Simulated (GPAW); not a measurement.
Crystal: Lu.

```xyz
2
Lattice="3.5031 0.0000 0.0000 -1.7515 3.0338 0.0000 0.0000 0.0000 5.5509" Properties=species:S:1:pos:R:3 pbc="T T T"
Lu    1.7516    1.0113    4.1632
Lu    0.0000    2.0225    1.3877
```

| Property | Result |
| --- | --- |
| Program | GPAW 26.7.0 |
| Task | relaxation of cell and atoms |
| Functional | TPSS |
| Potentials or basis | GPAW PAW data sets (gpaw-data 1.2.1) |
| Cutoff | 800 eV |
| Basis | pw |
| k mesh | 5 × 5 × 3 |
| Occupations | fermi-dirac, width 0.05 eV |
| Spin | no spin polarisation |

At the start: pressure -1.4 GPa; volume 29.50 Å³/atom.

Question: Where does the relaxation end?

Answer: Over 6 steps the energy falls by 10.8 meV/atom and the volume is 28.46 Å³/atom (-3.5 %); space group P6_3/mmc (No. 194, to 0.05 Å).

The path:
| step | energy change (eV) | largest force (eV/Å) | pressure (GPa) | volume (Å³) |
| --- | --- | --- | --- | --- |
| 1 | 0.0000 | 0.0000 | -1.36 | 58.99 |
| 2 | -0.0030 | 0.0000 | -1.16 | 58.68 |
| 3 | -0.0165 | 0.0000 | 0.60 | 56.23 |
| 4 | -0.0175 | 0.0000 | 0.35 | 56.51 |
| 5 | -0.0206 | 0.0000 | -0.03 | 56.91 |
| 6 | -0.0217 | 0.0000 | -0.07 | 56.93 |

Final structure:
```yaml
crystal:
  lattice:
    - [3.49976, 0.00000, 0.00000]
    - [-1.74988, 3.03088, 0.00000]
    - [0.00000, 0.00000, 5.36688]
  atoms:
    - { symbol: Lu, position: [0.66667, 0.33333, 0.75000] }
    - { symbol: Lu, position: [0.33333, 0.66667, 0.25000] }
```

Caveat: the k mesh is coarse (spacing up to 0.41 Å⁻¹), so the values aren't converged; one-centre terms of the f shell are cut off; the real-space grid changes only in steps as the cell moves; the PAW data sets were made with another functional, which shifts forces and pressure a little.

Time and hardware: the TPSS cell relaxation behind this (2 atoms in its input) took 17 min of wall time on one thread of Arm Neoverse V1. The host was shared with other jobs.
